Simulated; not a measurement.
## EuSe in the rocksalt structure

Level of theory: DFT, PBE, scalar-relativistic, collinear spin; plane waves to 420 eV with PAW datasets, Γ-centred 10×10×10 mesh, 0.05 eV Gaussian smearing; PAW files: the program's generated set soft_2.

```
Eu Se
1.0
     0.00000    3.05390    3.05390
     3.05390    0.00000    3.05390
     3.05390    3.05390    0.00000
Eu Se
1 1
Direct
  0.50000 0.50000 0.50000
  0.00000 0.00000 0.00000
```

The start was a prototype's sites filled with these elements; the Crystallography Open Database holds the compound in this structure.

Magnetic state: ferromagnetic, site spin moments Eu 6.79; Se -0.06 μB.

The run above is the reference. The same cell was run again with other input settings; several of them aren't fit for production, so the rows show the settings' effect and aren't properties of the material.

```tsv
keys changed	outcome	ΔE (meV/atom)	P (GPa)	gap on the mesh (eV)	cell moment (μB)	largest force component (eV/Å)	SCF iterations	rough core-seconds	new warnings
none (reference)	converged	0.0	0.0	metal	6.99	0.000	–	–	–
basis.ecutwfc: 420 → "800 eV"; hamiltonian.pseudopotentials: {"kind": "paw", "source": "jth"}	converged	–	-0.6	metal	6.98	0.000	12	22	radial quadrature taken
scf.initial_density.chi_scale: 0.0; scf.lower_state_search: "standard"	converged	0.0	0.0	metal	6.99	0.000	13	11	–
basis.ecutrho_ratio: 4 → 6	converged	0.0	0.0	metal	6.99	0.000	13	9	–
```

ΔE is the energy with the smearing extrapolated to zero. It is left out where the change alters the Hamiltonian or the spin treatment. The varied runs start from atomic densities (corrected by the program's trained start where that serves), with the default search for lower states unless a row changes it, while the reference went on from a saved state, so a magnet may end in another state whatever the setting.

Question: What happens with these changes: scf.mixing.algorithm: "msr1"; scf.mixing.beta: 0.9; scf.mixing.ndim: 8; scf.occupations.width: 0.05 → null; scf.occupations.method: "gaussian" → "tetrahedron_uncorrected"; hamiltonian.pseudopotentials: {"kind": "nc"}?

Answer: outcome refused, SCF iterations 0, rough core-seconds 0.1.

Question: What happens with these changes: hamiltonian.pseudopotentials: {"kind": "paw", "source": "jth"}?

Answer: outcome converged, P (GPa) -0.6, gap on the mesh (eV) metal, cell moment (μB) 6.98, largest force component (eV/Å) 0.000, SCF iterations 12, rough core-seconds 8, new warnings cutoff below recommended; radial quadrature taken.


2 further runs (cut off, refused for memory, with changed atoms or starts, or in doubt) are left out.

Of the reference: Semilocal functionals without a Hubbard U often give a metal, as here, for f-electron compounds that are insulators. Spin–orbit coupling, which matters for such heavy elements, is left out. The run wasn't fully tested for a lower electronic state. Site moments are of spin, integrated over atomic spheres. The relaxed cell is 4 % smaller in volume than the cell of this structure in the Crystallography Open Database (29.66 Å³/atom, 1963).

Hardware used for the timed runs behind this: 2 threads of Arm Neoverse V2. The hosts were shared with other jobs. The program was a development build.
